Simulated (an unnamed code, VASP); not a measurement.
## CuO in VASP and in the unnamed code

Contents of INCAR:

```
  PREC = Accurate
  ENCUT = 520
  EDIFF = 1E-7
  ISMEAR = -1
  SIGMA = 0.05
  LREAL = F
  LASPH = T
  NELM = 60
  ALGO = Normal
  ISIF = 2
  LWAVE = F
  LCHARG = F
  GGA = PE
  NBANDS = 25
```

KPOINTS

```
regular mesh
0
Gamma
  10 10 5
```

The input POSCAR:

```
CuO
1.0
    0.1883312728     -2.1577088141     -2.0294313103
   -2.0061679202      0.1055817978     -1.9466818354
    2.3672052547      2.2704977238     -4.3599828031
Cu O
2 2
Direct
    0.4562322400      0.5306856300      0.4854117400
    0.9742842800      0.9858673900      0.0243612000
    0.8016626700      0.7447211200      0.7392802400
    0.2678208100      0.2387258700      0.2509468100
```

The input input.yaml:

```yaml
crystal:
  lattice:
    - [0.1883312728, -2.1577088141, -2.0294313103]
    - [-2.0061679202, 0.1055817978, -1.9466818354]
    - [2.3672052547, 2.2704977238, -4.3599828031]
  atoms:
    - { symbol: Cu, position: [0.45623224, 0.53068563, 0.48541174] }
    - { symbol: Cu, position: [0.97428428, 0.98586739, 0.0243612] }
    - { symbol: O, position: [0.80166267, 0.74472112, 0.73928024] }
    - { symbol: O, position: [0.26782081, 0.23872587, 0.25094681] }
hamiltonian:
  xc: pbe
  pseudopotentials: { kind: paw, source: jth }
kpoints:
  mp_grid: { grid: [10, 10, 5] }
scf:
  occupations: { method: fermi_dirac, width: 0.05 }
output:
  forces: true
  stress: true
  eigenvalues: true
```

Change from the starting cell: all atoms moved at random, sigma 0.1 Å a component, cell strained at random, sigma 0.1; volume scaled by 0.98.

Alike in both runs: task single point; functional PBE; k mesh 10 × 10 × 5; occupations fermi-dirac, width 0.05 eV; no spin polarisation.

|  | VASP | unnamed code |
| --- | --- | --- |
| version | VASP 6.6.1 | unnamed code |
| potentials or method | VASP PAW PBE potentials, release 64 (Cu, O) | JTH PAW |
| plane-wave cutoff (eV) | 520 | 1380 |
| valence electrons in the cell | 34 | 50 |

VASP gave:

* gap on the k mesh at the Fermi level (eV): none
* pressure (GPa): -0.1
* largest component of the traceless stress (GPa): 7.85
* rms of the force components (eV/Å): 0.759

**Question.** Estimate the unnamed code's values.

**Answer.** gap on the k mesh at the Fermi level (eV): none; pressure (GPa): -0.2; largest component of the traceless stress (GPa): 7.82; rms of the force components (eV/Å): 0.748.

Atom by atom the forces differ by 0.015 eV/Å (rms over components). A gap of «none» marks a metal or a gap that the smearing closes. With one functional, cell and mesh, what is left measures potentials, basis and numerics. The two sets of potentials don't hold the same shells in valence.

Caveats: the run has no spin polarisation; semilocal functionals often make such compounds metallic where correlation or magnetic order opens a gap, which also shifts bond lengths; forces of over 1 eV/Å show positions far from the minimum, so gaps and moduli don't describe the material at rest.

Cost of the runs:

|  | VASP | unnamed code |
| --- | --- | --- |
| wall time | not given | 51 s |
| run on | 1 core | 2 threads |
| processor | Intel Xeon 6975P-C (Granite Rapids) | Arm Neoverse V2 |
| launch command | `mpirun -np 1 vasp_std > vasp.out` | `dft run input.yaml --threads 2 --pin off --max-ram 5632MiB --backend cpu --events-out ev --progress --plain --runs-dir out` |

Each time is that of a single run on a host shared with other jobs, which can slow it. A run may also have computed things that aren't shown. The unnamed code was a development build. These times show the scale of the cost.
